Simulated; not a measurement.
The elements of this relaxed trial crystal are hidden behind letters.

```
lattice vectors (Å)
   2.9856    0.0000    0.0000
  -1.4928    2.5856    0.0000
   0.0000    0.0000    5.8062
fractional positions
X 0.0000 0.0000 0.0000
Z 0.0000 0.0000 0.5000
```

The calculation used DFT PBE, scalar-relativistic, plane waves, PAW. Settings of the last relaxation (2-atom cell): 420 eV, 24×24×10 k points, Gaussian smearing of 0.10 eV, no spin polarisation.

* Space group: P6/mmm (No. 191)
* Conventional cell: a = 2.986 Å, c = 5.806 Å
* Volume per atom: 22.41 Å³
* Density: 2.67 g/cm³
* Formation energy: +0.42 eV/atom
* Gap on the 24×24×10 mesh of the 2-atom cell: 0 eV (a metal)

Energies are uncorrected and count from the elements' standard states at the same level.

Task: X is a d-block element of period 4 and Z is a p-block element of period 3. Which elements are they?

Result: X = Sc, Z = Al, so the formula is ScAl. Density times volume gives a mean mass of 2.67 × 22.41/1.6605 = 36.0 u per atom, and this set has 36.0 u. Among the elements that the hints allow, noble gases aside, only these give it. Sc has 2 Al at 2.90 Å and 6 Sc at 2.99 Å; around Al lie 2 Sc at 2.90 Å and 6 Al at 2.99 Å.

A structure relaxed within its symmetry needn't be a true minimum. Another cell of ScAl relaxed alike, in Pm-3m (a Materials Project cell), lies 0.86 eV/atom lower, so this cell isn't the stable form at this level.

Wall times with 2 atoms in the input, where recorded: PBE single point (2 runs), 0.7 to 3.2 s each; PBE cell relaxation (3 runs), 10 to 37 s each. They ran on one thread of Arm Neoverse V2. Launch command: `dft run input.yaml --threads 1 --pin off --max-ram 2560MiB --backend cpu --events-out ev --progress --plain --runs-dir out`. Each time covers all that its run computed. The hosts were shared, so the times are rough. The program was a development build.
